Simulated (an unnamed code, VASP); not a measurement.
# One calculation of MgF2, two programs

```xyz
3
Lattice="2.9517 0.0000 0.0000 -1.4759 2.5563 0.0000 0.0000 0.0000 4.8498" Properties=species:S:1:pos:R:3 pbc="T T T"
Mg    0.0000    0.0000    0.0000
F     0.0000    1.7042    1.2125
F     1.4759    0.8521    3.6374
```

Alike in both runs: task single point; functional PBE; k mesh 9 × 9 × 6; occupations gaussian, width 0.02 eV; no spin polarisation.

|  | VASP | unnamed code |
| --- | --- | --- |
| version | VASP 6.6.1 | unnamed code |
| potentials or method | VASP PAW PBE potentials, release 64 (Mg, F) | scalar-relativistic, plane waves, PAW |
| plane-wave cutoff (eV) | 520 | 420 |
| valence electrons in the cell | 16 | 24 |

|  | VASP | unnamed code | unnamed code less VASP |
| --- | --- | --- | --- |
| gap on the k mesh at the Fermi level (eV) | 6.32 | 6.38 | +0.059 |
| least direct gap on the mesh (eV) | 6.32 | 6.38 | +0.059 |
| pressure (GPa) | -5.2 | -4.6 | +0.57 |
| largest component of the traceless stress (GPa) | 16.06 | 15.93 | -0.129 |
| rms of the force components (eV/Å) | 1.056 | 1.040 | -0.0154 |

Atom by atom the forces differ by 0.015 eV/Å (rms over components). With one functional, cell and mesh, what is left measures potentials, basis and numerics. The two sets of potentials don't hold the same shells in valence.

Caveats: an odd mesh through Γ misses points on the zone boundary, where band edges often lie; the cell's inner coordinates are idealised or old, which leaves forces on the atoms.

Run times:

- unnamed code: 2.1 s of wall time on 1 thread (processor not recorded), started by `dft run input.yaml --threads 1 --pin off --max-ram 1331MiB --backend cpu --events-out ev --progress --plain --runs-dir out`.

Each time is that of a single run on a host shared with other jobs, which can slow it. A time includes anything else that the run computed. The unnamed code was a development build.
